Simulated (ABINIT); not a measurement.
Runs of ABINIT 10.8.3 (patched build) on TiAu. It takes space group P-6m2 (No. 187, hexagonal). The conventional cell has a = 2.986 Å, b = 2.986 Å, c = 4.554 Å, α = 90.00°, β = 90.00°, γ = 120.00°. Around Au (site symmetry -6m2) lie 6 Ti at 2.86 Å and 6 Au at 2.99 Å. Ti (site symmetry -6m2) has 6 Au at 2.86 Å and 6 Ti at 2.99 Å as nearest neighbours. Measurements of this composition are mostly on another form, of space group No. 51.

```tsv
task	level	potentials or basis	cell	cutoff (eV)	cell freedom (optcell)	cutoff smearing ecutsm (Ha)	optimiser (ionmov)	force stop (Ha/bohr)	fine-grid cutoff	gap on the mesh (eV)	pressure (GPa)	relaxed volume (Å³/atom)
relaxation of cell and atoms	LDA	JTH PAW LDA v2.0	relaxed	544	2	0.5	2	0.0001	1088.46 eV	none	0.0	16.02
single point	PBEsol	PseudoDojo NC SR PBEsol v0.4.1 standard	atoms moved at random, drawn with an rms of 0.05 Å	1143	-	-	-	-	-	none	-7.2	-
band structure	PBEsol	PseudoDojo NC SR PBEsol v0.4.1 standard	as given	1143	-	-	-	-	-	none	-7.4	-
relaxation of cell and atoms	PBEsol	JTH PAW PBE v2.0	relaxed	544	2	0.5	2	0.0001	1088.46 eV	none	0.0	(a)
```

Alike in all rows: no spin polarisation; k mesh 10 × 10 × 6; smearing fermi-dirac 0.05 eV.

Task: Estimate the missing entries.

Result: (a) 16.58.

Caveats: spin-orbit coupling is left out, which moves the levels of the heavy elements (some runs); the PAW data sets were made with another functional, which shifts forces and pressure a little (some runs).

A k mesh can miss the band edges, and the runs leave out spin-orbit coupling on Au.

A gap of «none» marks a metal or a gap under the smearing width.

The runs don't all hold the same shells in valence.

Runs at the PBE level aren't shown here.

Wall times with 2 atoms in the input: PBEsol band structure, 4 min; LDA cell relaxation, 6.7 min; PBEsol cell relaxation, 6.7 min; PBEsol single point, 14 min. They ran on one thread of Arm Neoverse V1 or Intel Xeon Platinum 8488C (Sapphire Rapids). Launch command: `abinit run.abi > log 2>&1`. The times give a sense of scale, and aren't a controlled comparison. The hosts were shared, so the times are rough.
